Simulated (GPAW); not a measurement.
# AlRh (Pm-3m) in GPAW: equation of state with r2SCAN

Aim: the equation of state of AlRh with r2SCAN.

Program: GPAW 26.7.0. These are calculated values, not measurements. Logs are shortened: lines on timing, memory, paths and dates and some standing lists are left out, and cuts for length are marked. The log counts tension as positive stress, the text compression.

## Step 1: The crystal as given

It takes space group Pm-3m (No. 221, cubic). Conventional cell: a = 2.977 Å, b = 2.977 Å, c = 2.977 Å, α = 90.00°, β = 90.00°, γ = 90.00°. Rh (site symmetry m-3m) has 8 Al at 2.58 Å as nearest neighbours. Around Al (site symmetry m-3m) lie 8 Rh at 2.58 Å.

The cell comes from a database or a generator and needn't be the stable form of this composition.

## Step 2: Equation of state, r2SCAN

run.py reads:

```python
from ase import Atoms
from ase.eos import EquationOfState
from ase.io import Trajectory
from ase.units import GPa
from gpaw import GPAW, PW

atoms = Atoms(['Rh', 'Al'],
              cell=[[2.97732247, 0.0, 0.0],
                    [0.0, 2.97732247, 0.0],
                    [0.0, 0.0, 2.97732247]],
              scaled_positions=[[0.5, 0.5, 0.5],
                                [0.0, 0.0, 0.0]],
              pbc=True)

traj = Trajectory('eos.traj', 'w')
volumes, energies = [], []
for x in [0.94, 0.96, 0.98, 1.0, 1.02, 1.04, 1.06]:
    a = atoms.copy()
    a.set_cell(atoms.cell * x**(1 / 3), scale_atoms=True)
    calc = GPAW(mode=PW(600),
                xc='MGGA_X_R2SCAN+MGGA_C_R2SCAN',
                kpts={'size': (9, 9, 9), 'gamma': True},
                occupations={'name': 'fermi-dirac', 'width': 0.05},
                nbands=19,
                convergence={'density': 1e-05, 'energy': 1e-05},
                maxiter=150,
                txt=f'eos-{x:.2f}.txt')
    a.calc = calc
    energies.append(a.get_potential_energy(force_consistent=True))
    volumes.append(a.get_volume())
    p = -a.get_stress()[:3].mean() / GPa
    calc.write(f'eos-{x:.2f}.gpw')
    traj.write(a)
    print(f'{x:.2f} {volumes[-1]:10.4f} A^3 {energies[-1]:14.6f} eV {p:9.3f} GPa', flush=True)

v0, e0, B = EquationOfState(volumes, energies, eos='birchmurnaghan').fit()
print(f'V0 = {v0:.4f} A^3, E0 = {e0:.6f} eV, B0 = {B / GPa:.2f} GPa')
```

Potentials or basis: GPAW PAW data sets (gpaw-data 1.2.1), pw.

Launch:

```bash
$ OMP_NUM_THREADS=1 python run.py
```

Log:

```text
__  _  _
 | _ |_)|_||  |
 |__||  | ||/\| - 26.7.0

Input parameters:
  mode=PW(ecut=600.0),
  convergence={'density': 1e-05, 'energy': 1e-05},
  kpts=MonkhorstPack(size=(9, 9, 9), gamma=True),
  maxiter=150,
  nbands=19,
  occupations=Occupations(name='fermi-dirac', width=0.05),
  xc=XC(name='MGGA_X_R2SCAN+MGGA_C_R2SCAN')

Diagonalizing LCAO Hamiltonian
Converting LCAO to pw mode
   .------.
  /|      |
 * |      |
 | |  Rh  |
 | .------.
 |/      /
 Al-----*

Atoms  # Å, Bohr magnetons
|   | symbol |        x |        y |        z |    initial magnetic moments |
|---|--------|----------|----------|----------|-----------------------------|
| 0 |     Rh | 1.458272 | 1.458272 | 1.458272 | ( 0.0000,  0.0000,  0.0000) |
| 1 |     Al | 0.000000 | 0.000000 | 0.000000 | ( 0.0000,  0.0000,  0.0000) |

Unit cell  # Å
| periodic |        x |        y |        z |  lengths |    angles |
|----------|----------|----------|----------|----------|-----------|
|      yes | 2.916544 | 0.000000 | 0.000000 | 2.916544 | 90.000000 |
|      yes | 0.000000 | 2.916544 | 0.000000 | 2.916544 | 90.000000 |
|      yes | 0.000000 | 0.000000 | 2.916544 | 2.916544 | 90.000000 |

Number of symmetries: 48
Symmetry operations  # r_c * U_cc + t_c -> r_c
|    | kind |            matrix            |
|----|------|------------------------------|
|  0 |  E   |  1, 0, 0,  0, 1, 0,  0, 0, 1 |
|  1 |  σ   |  1, 0, 0,  0, 1, 0,  0, 0,-1 |
|  2 |  σ   |  1, 0, 0,  0, 0, 1,  0, 1, 0 |
|  3 |  C4  |  1, 0, 0,  0, 0, 1,  0,-1, 0 |
|  4 |  C4  |  1, 0, 0,  0, 0,-1,  0, 1, 0 |
|  5 |  σ   |  1, 0, 0,  0, 0,-1,  0,-1, 0 |
|  6 |  σ   |  1, 0, 0,  0,-1, 0,  0, 0, 1 |
|  7 |  C2  |  1, 0, 0,  0,-1, 0,  0, 0,-1 |
|  8 |  σ   |  0, 1, 0,  1, 0, 0,  0, 0, 1 |
|  9 |  C2  |  0, 1, 0,  1, 0, 0,  0, 0,-1 |
| 10 |  C3  |  0, 1, 0,  0, 0, 1,  1, 0, 0 |
| 11 |  S6  |  0, 1, 0,  0, 0, 1, -1, 0, 0 |
| 12 |  S6  |  0, 1, 0,  0, 0,-1,  1, 0, 0 |
| 13 |  C3  |  0, 1, 0,  0, 0,-1, -1, 0, 0 |
| 14 |  C4  |  0, 1, 0, -1, 0, 0,  0, 0, 1 |
| 15 |  S4  |  0, 1, 0, -1, 0, 0,  0, 0,-1 |
| 16 |  C3  |  0, 0, 1,  1, 0, 0,  0, 1, 0 |
| 17 |  S6  |  0, 0, 1,  1, 0, 0,  0,-1, 0 |
| 18 |  σ   |  0, 0, 1,  0, 1, 0,  1, 0, 0 |
| 19 |  C4  |  0, 0, 1,  0, 1, 0, -1, 0, 0 |
| 20 |  C2  |  0, 0, 1,  0,-1, 0,  1, 0, 0 |
| 21 |  S4  |  0, 0, 1,  0,-1, 0, -1, 0, 0 |
| 22 |  S6  |  0, 0, 1, -1, 0, 0,  0, 1, 0 |
| 23 |  C3  |  0, 0, 1, -1, 0, 0,  0,-1, 0 |
| 24 |  S6  |  0, 0,-1,  1, 0, 0,  0, 1, 0 |
| 25 |  C3  |  0, 0,-1,  1, 0, 0,  0,-1, 0 |
| 26 |  C4  |  0, 0,-1,  0, 1, 0,  1, 0, 0 |
| 27 |  σ   |  0, 0,-1,  0, 1, 0, -1, 0, 0 |
| 28 |  S4  |  0, 0,-1,  0,-1, 0,  1, 0, 0 |
| 29 |  C2  |  0, 0,-1,  0,-1, 0, -1, 0, 0 |
| 30 |  C3  |  0, 0,-1, -1, 0, 0,  0, 1, 0 |
| 31 |  S6  |  0, 0,-1, -1, 0, 0,  0,-1, 0 |
| 32 |  C4  |  0,-1, 0,  1, 0, 0,  0, 0, 1 |
| 33 |  S4  |  0,-1, 0,  1, 0, 0,  0, 0,-1 |
| 34 |  S6  |  0,-1, 0,  0, 0, 1,  1, 0, 0 |
| 35 |  C3  |  0,-1, 0,  0, 0, 1, -1, 0, 0 |
| 36 |  C3  |  0,-1, 0,  0, 0,-1,  1, 0, 0 |
| 37 |  S6  |  0,-1, 0,  0, 0,-1, -1, 0, 0 |
| 38 |  σ   |  0,-1, 0, -1, 0, 0,  0, 0, 1 |
| 39 |  C2  |  0,-1, 0, -1, 0, 0,  0, 0,-1 |
| 40 |  σ   | -1, 0, 0,  0, 1, 0,  0, 0, 1 |
| 41 |  C2  | -1, 0, 0,  0, 1, 0,  0, 0,-1 |
| 42 |  C2  | -1, 0, 0,  0, 0, 1,  0, 1, 0 |
| 43 |  S4  | -1, 0, 0,  0, 0, 1,  0,-1, 0 |
| 44 |  S4  | -1, 0, 0,  0, 0,-1,  0, 1, 0 |
| 45 |  C2  | -1, 0, 0,  0, 0,-1,  0,-1, 0 |
| 46 |  C2  | -1, 0, 0,  0,-1, 0,  0, 0, 1 |
| 47 |  i   | -1, 0, 0,  0,-1, 0,  0, 0,-1 |

BZ-sampling:
  Number of BZ points: 729
  Number of IBZ points: 35

  Monkhorst-Pack size: [9, 9, 9]
  Monkhorst-Pack shift: [0, 0, 0]

K-points  # in reciprocal-cell coordinates
|     |                                coordinates |     weight |
|-----|--------------------------------------------|------------|
|   0 | (  0.00000000,   0.00000000,   0.00000000) | 0.00137174 |
|   1 | (  0.11111111,   0.00000000,   0.00000000) | 0.00823045 |
|   2 | (  0.11111111,   0.11111111,   0.00000000) | 0.01646091 |
|   3 | (  0.11111111,   0.11111111,   0.11111111) | 0.01097394 |
|   4 | (  0.22222222,   0.00000000,   0.00000000) | 0.00823045 |
|   5 | (  0.22222222,   0.11111111,   0.00000000) | 0.03292181 |
|   6 | (  0.22222222,   0.11111111,   0.11111111) | 0.03292181 |
|   7 | (  0.22222222,   0.22222222,   0.00000000) | 0.01646091 |
|   8 | (  0.22222222,   0.22222222,   0.11111111) | 0.03292181 |
|   9 | (  0.22222222,   0.22222222,   0.22222222) | 0.01097394 |
| ... |                                            |            |
|  34 | (  0.44444444,   0.44444444,   0.44444444) | 0.01097394 |

Plane wave coefficients: 849
Cutoff: 600.0 eV

Spin-components: 1 (collinear spins)
Bands:           19
Projectors:      11
Spin-degeneracy: 2
Datatype:        complex128

Parallelization:
  kpt:    1
  domain: 1
  band:   1

Density:
  Valence electrons: 18.0
  Components: 1
  Grid points: [18 18 18]
  Charge: 0.0  # |e|

Potential:
  Grid points: [18 18 18]

species:
  Rh:
    name:    Rhodium
    Z:       45.0
    valence: 15
    core:    30
    charge:  0.0  # [|e|]
    compensation charges:
      type: gauss
      rc: 0.38  # [Å]
      lmax: 2
    cutoffs:
      filter: 2.48  # [Å]
      core: 2.35  # [Å]
    projectors
    | kind |    occ | energy [eV] | rcut [Å] |
    |------|--------|-------------|----------|
    |   5s |  1.000 |      -4.297 |    1.270 |
    |   4p |  6.000 |     -50.429 |    1.381 |
    |   5p |  0.000 |      -0.852 |    1.381 |
    |   4d |  8.000 |      -5.942 |    1.244 |
    |    s |        |      22.915 |    1.270 |
    |    d |        |      21.270 |    1.244 |

    Using partial waves for Rh as LCAO basis

  Al:
    name:    Aluminium
    Z:       13.0
    valence: 3
    core:    10
    charge:  0.0  # [|e|]
    compensation charges:
      type: gauss
      rc: 0.34  # [Å]
      lmax: 2
    cutoffs:
      filter: 1.91  # [Å]
      core: 2.36  # [Å]
    projectors
    | kind |    occ | energy [eV] | rcut [Å] |
    |------|--------|-------------|----------|
    |   3s |  2.000 |      -7.753 |    1.085 |
    |   3p |  1.000 |      -2.712 |    1.085 |
    |    s |        |      19.459 |    1.085 |
    |    p |        |      24.499 |    1.085 |
    |    d |        |       0.000 |    1.085 |

    Using partial waves for Al as LCAO basis

Reference energy: -136738.070265  # eV

eigensolver:
  PPCG
  Converge bands: occupied
  niter=2

density mixing:
  MSR1-Mixer
  Pratt-step length: 0.05
  Maximum mixing coefficient: 0.75
  Old densities: 10
  SVD Regularization: 0.005
  Good broyden scale: 1.0
  Trust region scale: 1.0
  Backstep threshold: 4.0
  History deletion threshold: 6.0
  Fourier metric: weight=20.0, sigma=0.015

occupation numbers:
  Fermi-Dirac:
    width: 0.0500  # eV

poisson solver:
  ecut: 4800.0  # eV

xc functional:
  name: MGGA_X_R2SCAN+MGGA_C_R2SCAN with 2 nearest neighbor stencil

convergence criteria:
- Maximum integral of absolute [dens]ity change: 1e-05 electrons / valence electron
- Maximum [total energy] change in last 3 cyles: 1e-05 eV / valence electron
- Maximum integral of absolute [eigenst]ate change: 4e-08 eV^2 / valence electron
maximum number of iterations: 150

SCF iterations
|iter     | |      energy | eigst |  dens |
|---------|-|-------------|-------|-------|
|iter:   1| |  -32.225523 | +0.48 |       |
|iter:   2| |  -29.042060 | -1.72 | -1.05 |
|iter:   3| |  -28.664891 | -2.05 | -1.13 |
|iter:   4| |  -28.633391 | -2.57 | -1.50 |
|iter:   5| |  -28.632228 | -2.84 | -1.86 |
|iter:   6| |  -28.632599 | -4.63 | -2.81 |
|iter:   7| |  -28.632724 | -4.84 | -3.18 |
|iter:   8| |  -28.632723c| -6.90 | -4.19 |
|iter:   9| |  -28.632723c| -7.96c| -4.68 |
|iter:  10| |  -28.632723c| -8.10c| -5.39c|

Converged in 10 steps
Energy contributions relative to reference atoms: (reference = -136738.070265)

Energy contributions:
  Kinetic:          14.033185
  Coulomb:         -11.475602
  Zero:             -0.127711
  External:          0.000000
  Xc:              -31.061640
  Entropy:          -0.001909
  Spinorbit:         0.000000
  ----------------------------
  Free energy:     -28.633678
  Extrapolated:    -28.632723

dipole moment: (-4.963663, -4.963663, -4.963663)  # |e|*Ang

Fermi level: 11.954
Eigenvalues  # (at kpt = [0.000, 0.000, 0.000])
| band index |      eig [eV] | occ [0-2] |
|------------|---------------|-----------|
|          0 |       -36.407 |     2.000 |
|          1 |       -36.407 |     2.000 |
|          2 |       -36.407 |     2.000 |
|          3 |         0.071 |     2.000 |
|          4 |         6.338 |     2.000 |
|          5 |         6.338 |     2.000 |
[... 9 lines left out ...]
|         15 |        33.060 |     0.000 |
|         16 |        33.145 |     0.000 |
|        ... |               |           |
|         18 |        34.554 |     0.000 |

No gap
No difference between direct/indirect transitions

Stress tensor  # eV/Ang^3
|         x |         y |         z |
|-----------|-----------|-----------|
| -0.114455 | -0.000000 |  0.000000 |
| -0.000000 | -0.114455 |  0.000000 |
|  0.000000 |  0.000000 | -0.114455 |

# Writing to eos-0.94.gpw (mode='')
```

Run time: 3.6 min. Hardware: 1 thread of Arm Neoverse V2, shared host; peak memory 0.93 GiB.

What came out:

| Item | Value |
| --- | --- |
| Equilibrium volume | 13.36 Å³/atom (rough: see the caveat) |
| Bulk modulus | 211 GPa (rough) |

Energy against volume, from the lowest point:
```csv
volume (Å³/atom),energy (meV/atom)
12.404,50.54
12.668,25.17
12.932,8.89
13.196,0.78
13.460,0.00
13.724,5.82
13.988,17.55
```

Caveat: the PAW data sets were made with another functional, which shifts forces and pressure a little.
